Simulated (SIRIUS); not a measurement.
Runs of SIRIUS 7.12.0 on SiO2. The structure is hexagonal, space group P6_322 (No. 182). Conventional cell: a = 5.069 Å, b = 5.069 Å, c = 8.558 Å, α = 90.00°, β = 90.00°, γ = 120.00°. Around Si (site symmetry 3) lie 4 O at 1.60 to 1.61 Å. O (site symmetry 2) is surrounded by 2 Si at 1.61 Å. O (site symmetry 32) has 2 Si at 1.60 Å as nearest neighbours. The cell comes from a database or a generator and needn't be the stable form of this composition.

```tsv
level	potentials or basis	cutoff (eV)	libxc names	radial cutoff for the potentials' integrals	gap on the mesh (eV)	pressure (GPa)	largest force (eV/Å)
BLYP	PseudoDojo 0.4.1 PBE standard (scalar relativistic)	1152	["XC_GGA_X_B88", "XC_GGA_C_LYP"]	6.5 bohr	5.65	5.9	0.31
PBE	PseudoDojo 0.4.1 PBE standard (scalar relativistic)	1152	["XC_GGA_X_PBE", "XC_GGA_C_PBE"]	6.5 bohr	5.66	3.6	0.22
PBE	SPMS 1.0 PBE (norm-conserving)	1152	["XC_GGA_X_PBE", "XC_GGA_C_PBE"]	6.5 bohr	5.66	3.7	0.22
WC	PseudoDojo 0.4.1 PBE standard (scalar relativistic)	1152	["XC_GGA_X_WC", "XC_GGA_C_PBE"]	6.5 bohr	(a)	2.7	0.17
PBE	SSSP 1.3.0 PBE efficiency	828	["XC_GGA_X_PBE", "XC_GGA_C_PBE"]	-	5.63	4.3	0.27
PBE	in-house norm-conserving set, PBE (scalar relativistic)	1254	["XC_GGA_X_PBE", "XC_GGA_C_PBE"]	6.5 bohr	5.64	4.2	0.25
LDA	PseudoDojo 0.4.1 PBE standard (scalar relativistic)	1152	["XC_LDA_X", "XC_LDA_C_PW"]	6.5 bohr	5.34	(d)	0.16
RPBE	PseudoDojo 0.4.1 PBE standard (scalar relativistic)	1152	["XC_GGA_X_RPBE", "XC_GGA_C_PBE"]	6.5 bohr	5.82	4.5	0.25
PW91	PseudoDojo 0.4.1 PBE standard (scalar relativistic)	1152	["XC_GGA_X_PW91", "XC_GGA_C_PW91"]	6.5 bohr	5.72	3.6	0.23
PBE	PseudoDojo 0.4 PBE stringent (scalar relativistic)	1254	["XC_GGA_X_PBE", "XC_GGA_C_PBE"]	6.5 bohr	5.65	3.9	(b)
BP86	PseudoDojo 0.4.1 PBE standard (scalar relativistic)	1152	["XC_GGA_X_B88", "XC_GGA_C_P86"]	6.5 bohr	(c)	4.0	0.23
```

Alike in all rows: task single point; no spin polarisation; cell as given; k mesh 3 × 3 × 2; smearing fermi-dirac 0.05 eV; the mesh is coarse, so values aren't converged.

Fill in the values left out.

(a) 5.77; (b) 0.24; (c) 5.78; (d) 1.8.

Caveats: all runs use coarse meshes; the potentials were made for another functional, which shifts forces and pressure (some runs).

Wall time of the runs with 12 atoms in the input: RPBE single point, 36 s; LDA single point, 39 s; BLYP single point, 40 s; BP86 single point, 41 s; WC single point, 44 s; PW91 single point, 48 s; PBE single point (5 runs), 50 to 90 s each. They ran on 4 threads of Intel Xeon 6975P-C (Granite Rapids) or Intel Xeon Platinum 8259CL (Skylake/Cascade Lake). The times give a sense of scale, and aren't a controlled comparison. The hosts were shared with other jobs.
